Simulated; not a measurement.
A 2-atom cell of SrO started from a crystallographic database, relaxed with r2SCAN, was run in a PAW code under altered settings. All numbers are computed, without spin polarisation but where a row says otherwise.

```yaml
crystal:
  lattice:
    - [0.00000, 2.57989, 2.57989]
    - [2.57989, 0.00000, 2.57989]
    - [2.57989, 2.57989, 0.00000]
  atoms:
    - { symbol: Sr, position: [0.50000, 0.50000, 0.50000] }
    - { symbol: O, position: [0.00000, 0.00000, 0.00000] }
```

The base run's other keys:
```yaml
kpoints:
  mp_grid: { grid: [4, 4, 4] }
hamiltonian:
  xc: hse06
scf:
  occupations: { method: fixed }
  n_extra_bands: 4
```

It takes 12 iterations with 645 plane waves at 420 eV and 8 k points, and leaves a mean stress of -0.31 GPa. The gap over this mesh is 4.793 eV. It ran on 4 threads of Arm Neoverse V1 (shared host).

Outcomes, with energy and stress as changes against the base:
```csv
setting,outcome,ΔF (meV/atom),Δ mean stress (GPa),gap on the mesh (eV),iterations,wall time
scf.exx.singularity: regularized,converged,0.0,0.0,4.793,12,3.3 s
"PBE hybrid, exx coeff 1.5, unscreened",refused,–,–,–,–,0.02 s
scf.exx.singularity: none,converged,-0.3,0.0,4.793,12,3.2 s
"PBE hybrid, exx coeff 0.4, omega 0.5 1/Å",converged,–,-0.8,4.673,11,3.3 s
basis.ecutwfc: 900,converged,-2.8,0.0,4.793,11,8.4 s
scf.mixing.beta: 5.0,refused,–,–,–,–,0.02 s
```
A dash marks a value that wasn't obtained or can't be compared. Stress is positive in compression. The base took 3.4 s.

- PBE hybrid, exx coeff 1.5, unscreened. The program doesn't start. Error: invalid value for `hamiltonian.xc.exx.coeff`: must be finite and in (0, 1]; got 1.5
- PBE hybrid, exx coeff 0.4, omega 0.5 1/Å. That is 40 % exact exchange, screened with ω = 0.5 1/Å, against HSE06's 25 % screened at 0.208 1/Å. The mean stress moves by -0.8 GPa and the gap on the mesh by -0.120 eV (to 4.673). Totals of different functionals aren't comparable.
- basis.ecutwfc: 900. 2085 plane waves in place of 645. The free energy moves by -2.8 meV an atom, the mean stress by 0.0 GPa and the gap on the mesh by +0.001 eV (to 4.793). The base cutoff was converged to that degree.
- scf.mixing.beta: 5.0. The input is refused before any iteration. Error: invalid value for `scf.mixing.beta`: must be finite and in (0, 1]; got 5

Within 1 meV an atom, 0.1 GPa and 0.005 eV of the base stay: scf.exx.singularity: regularized; scf.exx.singularity: none.

The stress of a hybrid is loosely converged in these runs.

The meshes of the hybrids are coarse, so their gaps aren't converged to the digits shown.
